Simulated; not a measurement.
# LaAl2Ge2 (P-3m1): zero-pressure volume and bulk modulus with r²SCAN + D3(BJ)-ATM

An exercise on one series of results from a longer session: the logs are not shown, and one member is left open.

Computed with an electronic-structure code (DFT r²SCAN + D3(BJ)-ATM, scalar-relativistic, plane waves, PAW, unless a step's input says otherwise).

2 further runs of the same task are left out: 1 that didn't finish, 1 set aside as unsound or not needed. Runs told in other sessions of the task aren't counted.

## The structure to begin with

It takes space group P-3m1 (No. 164, trigonal). Conventional cell: a = 4.309 Å, b = 4.309 Å, c = 6.974 Å, α = 90.00°, β = 90.00°, γ = 120.00°. Around La (site symmetry -3m) lie 6 Ge at 3.12 Å and 6 Al at 3.54 Å. Around Al (site symmetry 3m) lie 4 Ge at 2.57 to 2.58 Å. Ge (site symmetry 3m) has 4 Al at 2.57 to 2.58 Å and 3 La at 3.12 Å in its first shell of neighbours.

Structure file:

```
La Al Ge
1.0
     4.30911    0.00000    0.00000
    -2.15456    3.73180    0.00000
     0.00000    0.00000    6.97363
La Al Ge
1 2 2
Direct
  0.00000 0.00000 0.00000
  0.33333 0.66667 0.63887
  0.66667 0.33333 0.36113
  0.33333 0.66667 0.26902
  0.66667 0.33333 0.73098
```

At PBE, an earlier run found 1.22 GPa for this cell of 22.428 Å³/atom (6×6×4 mesh), metallic.

The first run:

Contents of input.yaml:

```yaml
crystal:
  lattice:
    - [4.3091110827, 0.0, 0.0]
    - [-2.1545555413, 3.7317996653, 0.0]
    - [0.0, 0.0, 6.9736346031]
  atoms:
    - { symbol: La, position: [0.0, 0.0, 0.0] }
    - { symbol: Al, position: [0.3333333333, 0.6666666667, 0.6388730624] }
    - { symbol: Al, position: [0.6666666667, 0.3333333333, 0.3611269376] }
    - { symbol: Ge, position: [0.3333333333, 0.6666666667, 0.2690225716] }
    - { symbol: Ge, position: [0.6666666667, 0.3333333333, 0.7309774284] }
basis:
  ecutwfc: 500
  ecutrho_ratio: 4
kpoints:
  mp_grid: { grid: [6, 6, 4] }
hamiltonian:
  xc: r2scan
  dispersion: d3bjatm
scf:
  occupations: { method: gaussian, width: 0.05 }
output:
  forces: true
  stress: true
  eigenvalues: true
relax:
  f_tol: 0.02
  max_steps: 40
  cell: { stress_tol: 0.2, fix: [volume] }
```

Command:

```bash
$ dft run input.yaml --threads 8 --pin off --max-ram 12288MiB --backend cpu --events-out ev --progress --plain --runs-dir out
```

Among the steps run: At the given cell; Stepping to 22.339 Å³/atom; Stepping to 22.256 Å³/atom; Volume × 0.98 of the new zero; Volume × 1.02 of the new zero; Volume × 0.96 of the new zero; Volume × 1.04 of the new zero.

One of the session's tables, all rows but one given; the rest of the session is left out.

It belongs to the step «Energy and pressure against volume». 

| volume (Å³/atom) | energy (meV/atom) | pressure (GPa) |
| --- | --- | --- |
| 21.366 | 8.89 | 3.33 |
| 21.811 | 2.17 | 1.56 |
| 22.256 | 0.00 | -0.02 |
| 22.702 | ? | ? |
| 23.147 | 7.87 | -2.75 |

Estimate the missing values for volume (Å³/atom) = 22.702.

Worked estimate for «energy (meV/atom)». A straight line through the neighbours (22.256, 0.00) and (23.147, 7.87) gives 0.00 + (7.87 − 0.00) × (22.702 − 22.256) / (23.147 − 22.256) = 3.94; a parabola fitted to 3 rows on both sides gives 1.90.

As computed: energy (meV/atom): 2.01; pressure (GPa): -1.46. In «energy (meV/atom)» the line misses by +1.93 and the parabola by -0.11.

Cost: 8 of the runs behind this (inputs of 5 atoms) took 3.6 to 8.6 s of wall time each (median 6.4 s), on 8 threads of Arm Neoverse V1. For example: PBE fixed-volume relaxation, 3.6 s. The hosts were shared, so the times are rough. The program was a development build.
